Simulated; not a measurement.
# PdBr2: a single-point run

Wanted: a converged single-point run for PdBr2, and a check of what comes out. The structure is shown as the input types it.

Computed with an electronic-structure code (density functional or hybrid calculation with the settings of its input, plane waves (as first typed), unless a step's input says otherwise).

### 1 The structure to begin with

Symmetry: C2/c, No. 15, monoclinic system. Conventional cell: a = 12.839 Å, b = 3.920 Å, c = 6.520 Å, α = 90.00°, β = 101.43°, γ = 90.00°. Around Pd (site symmetry -1) lie 4 Br at 2.45 Å. Around Br (site symmetry 1) lie 2 Pd at 2.45 Å.

Coordinates:

```cif
data_structure
_symmetry_space_group_name_H-M 'P 1'
_symmetry_Int_Tables_number 1
_cell_length_a 6.7119
_cell_length_b 6.7119
_cell_length_c 6.5197
_cell_angle_alpha 100.928
_cell_angle_beta 100.928
_cell_angle_gamma 33.961
_cell_volume 160.81
loop_
_atom_site_label
_atom_site_type_symbol
_atom_site_fract_x
_atom_site_fract_y
_atom_site_fract_z
_atom_site_occupancy
Pd1 Pd 0.00000 0.00000 0.00000 1
Pd2 Pd 0.00000 0.00000 0.50000 1
Br1 Br 0.94486 0.32060 0.30191 1
Br2 Br 0.67940 0.05514 0.19809 1
Br3 Br 0.05514 0.67940 0.69809 1
Br4 Br 0.32060 0.94486 0.80191 1
```

### 2 The calculation

Contents of input.yaml:

```yaml
crystal:
  lattice:
    - [6.4122570823, -1.960150707, 0.299804672]
    - [6.4122570823, 1.960150707, 0.299804672]
    - [-1.5893055099, 0.0, 6.3229709689]
  atoms:
    - { symbol: Pd, position: [0.0, 0.0, 0.0] }
    - { symbol: Pd, position: [0.0, 0.0, 0.5] }
    - { symbol: Br, position: [0.944858112, 0.3206003952, 0.3019115575] }
    - { symbol: Br, position: [0.6793996048, 0.055141888, 0.1980884425] }
    - { symbol: Br, position: [0.055141888, 0.6793996048, 0.6980884425] }
    - { symbol: Br, position: [0.3206003952, 0.944858112, 0.8019115575] }
kpoints:
  mp_grid: { grid: [6, 6, 4] }
hamiltonian:
  xc: r2scan
scf:
  occupations: { method: fixed }
  n_extra_bands: 5
  max_iter: 70
output:
  forces: true
  stress: true
  eigenvalues: true
basis:
  ecutwfc: 160
```

The run is started by

```
> dft run input.yaml --threads 4 --pin off --max-ram 4608MiB --backend cpu --events-out ev --progress --plain --runs-dir out
```

Q: Will this input give a usable result? If not, why, and what should change?

This run ends as converged, with warnings (cutoff below recommended). Its log warns: «basis.ecutwfc = 160 eV is below the records' recommended 500 eV ...»

In the input, basis.ecutwfc is 160. The cutoff lies far under what these potentials need. The potentials' recommended cutoff is 500 eV.

The test: delete basis.ecutwfc (the default then holds).

Cost: of two timed runs behind this (inputs of 6 atoms), the shorter took 5 s of wall time and the longer 20 s, on 4 threads of Arm Neoverse N1. For example: r2SCAN single point, 20 s. The hosts were shared with other jobs. The program was a development build.
